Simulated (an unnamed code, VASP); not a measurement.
EuS: VASP beside the unnamed code

INCAR

```
  PREC = Accurate
  ENCUT = 520
  EDIFF = 1E-6
  ISMEAR = 0
  SIGMA = 0.011
  LREAL = False
  LASPH = True
  NELM = 120
  ALGO = Normal
  ISIF = 2
  LWAVE = False
  LCHARG = False
  ISPIN = 2
  MAGMOM = 7 0
  LORBIT = 11
  LMAXMIX = 6
  GGA = PE
```

File KPOINTS:

```
regular mesh
0
Gamma
  8 8 8
```

Contents of POSCAR:

```
EuS
1.0
    0.0000000000      2.9785000000      2.9785000000
    2.9785000000      0.0000000000      2.9785000000
    2.9785000000      2.9785000000      0.0000000000
Eu S
1 1
Direct
    0.0000000000      0.0000000000      0.0000000000
    0.5000000000      0.5000000000      0.5000000000
```

Contents of input.yaml:

```yaml
crystal:
  lattice:
    - [0.0, 2.9785, 2.9785]
    - [2.9785, 0.0, 2.9785]
    - [2.9785, 2.9785, 0.0]
  atoms:
    - { symbol: Eu, position: [0.0, 0.0, 0.0], spin: 7.0 }
    - { symbol: S, position: [0.5, 0.5, 0.5] }
hamiltonian:
  xc: pbe
  pseudopotentials: { kind: paw }
magnetization:
  spin_polarized: true
kpoints:
  mp_grid: { grid: [8, 8, 8] }
scf:
  occupations: { method: gaussian, width: 0.011 }
output:
  forces: true
  stress: true
  eigenvalues: true
```

Alike in both runs: task single point; functional PBE; k mesh 8 × 8 × 8; occupations gaussian, width 0.011 eV; collinear spin, ferromagnetic start.

|  | VASP | unnamed code |
| --- | --- | --- |
| version | VASP 6.6.1 | unnamed code |
| potentials or method | VASP PAW PBE potentials, release 64 (Eu, S) | unnamed-code PAW |
| plane-wave cutoff (eV) | 520 | 420 |
| valence electrons in the cell | 23 | 23 |

|  | VASP | unnamed code | unnamed code less VASP |
| --- | --- | --- | --- |
| gap on the k mesh at the Fermi level (eV) | none | none | - |
| pressure (GPa) | -2.8 | -2.5 | +0.30 |
| net moment per atom (μB) | 3.49 | 3.49 | 0.000 |
| size of the moment on the site where the two differ most (μB) | 6.59 | 6.76 | +0.171 |

Site moments also hang on the region over which each program counts them. A gap of «none» marks a metal or a gap that the smearing closes.

Caveats: spin-orbit coupling is left out, which moves the levels of the heavy elements; a cell with one magnetic atom can't hold antiferromagnetic order, which such compounds often take; without U or exact exchange the f levels are misplaced, which can close gaps and shift moments and volumes. The state reached can hang on the start; a lower one may exist. With open d or f shells a metallic result of PBE can be an artefact of self-interaction; +U or a hybrid may open a gap.

Cost of the runs:

- unnamed code: 2.9 s of wall time on 2 threads of an Arm Neoverse V2, started by `dft run input.yaml --threads 2 --pin off --max-ram 5632MiB --backend cpu --events-out ev --progress --plain --runs-dir out`.

Each run was timed once on a host shared with other jobs, which can slow it. A run may also have computed things that aren't shown. The unnamed code was a development build. These times show the scale of the cost.
